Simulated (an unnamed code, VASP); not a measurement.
## One calculation of TiSi, two programs

```
Ti Si
1.0
     1.81618   -2.11762   -0.09081
     1.81618    2.11762   -0.09081
    -0.19020    0.00000    3.80393
Ti Si
1 1
Direct
  0.50000 0.50000 0.00000
  0.00000 0.00000 0.50000
```

Change from the starting cell: strain -0.1000 x Voigt [0, 0, 0, 0, 1, 0], atoms carried along.

Alike in both runs: task single point; functional LDA; k mesh 18 × 18 × 12; occupations gaussian, width 0.15 eV; no spin polarisation.

```csv
,VASP,unnamed code
version,VASP 6.6.1,unnamed code
potentials or method,"VASP PAW LDA potentials, release 64 (Ti_sv, Si)","scalar-relativistic, plane waves, PAW"
plane-wave cutoff (eV),520,420
valence electrons in the cell,16,16
```

```csv
,VASP,unnamed code,unnamed code less VASP
gap on the k mesh at the Fermi level (eV),none,none,-
pressure (GPa),-5.2,-5.3,-0.14
largest component of the traceless stress (GPa),14.47,14.41,-0.056
```

A gap of «none» marks a metal or a gap that the smearing closes.
